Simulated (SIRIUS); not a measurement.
## Ti3AlC in SIRIUS: the effect of functional

The system is Ti3AlC.

```
CELL_PARAMETERS angstrom
4.16994 0.00000 0.00000
0.00000 4.16994 0.00000
0.00000 0.00000 4.16994
ATOMIC_POSITIONS crystal
Ti 0.00000 0.50000 0.50000
Ti 0.50000 0.00000 0.50000
Ti 0.50000 0.50000 0.00000
Al 0.00000 0.00000 0.00000
C 0.50000 0.50000 0.50000
```

The cell comes from a database or a generator and needn't be the stable form of this composition.

Alike in all runs:

* Program: SIRIUS 7.10.0
* Task: single point
* Potentials or basis: PseudoDojo 0.4.1 PBE standard (scalar relativistic)
* Cutoff: 1152 eV
* Density cutoff: 4606 eV
* k mesh: 5 × 5 × 5
* Occupations: fermi-dirac, width 0.05 eV
* Spin: no spin polarisation

**Question.** One run gave: pressure 2.8 GPa. Which functional did it use?
A. SG4
B. revPBE
C. LDA
D. BLYP
E. HCTH407

**Answer.** B.

| functional | pressure (GPa) |
| --- | --- |
| LDA | -6.0 |
| PBEsol | -3.1 |
| RPBE | 3.5 |
| revPBE | 2.8 |
| BLYP | 6.1 |
| PW91 | 1.0 |
| AM05 | -3.5 |
| SG4 | -2.9 |
| HCTH407 | -3.9 |
| BPBE | 1.1 |

Caveats: the potentials were made for another functional, which shifts forces and pressure; the potentials were made for a functional far from this one (some runs).

Runs at the PBE level aren't shown here.

Time and hardware: 10 timed runs behind this (inputs of 5 atoms) took 63 to 77 s of wall time each (median 69 s), on one thread of Arm Neoverse V2. For example: revPBE single point, 63 s; SG4 single point, 67 s; LDA single point, 70 s; HCTH407 single point, 77 s. Each time covers all that its run computed. The hosts were shared with other jobs, which can slow a run.
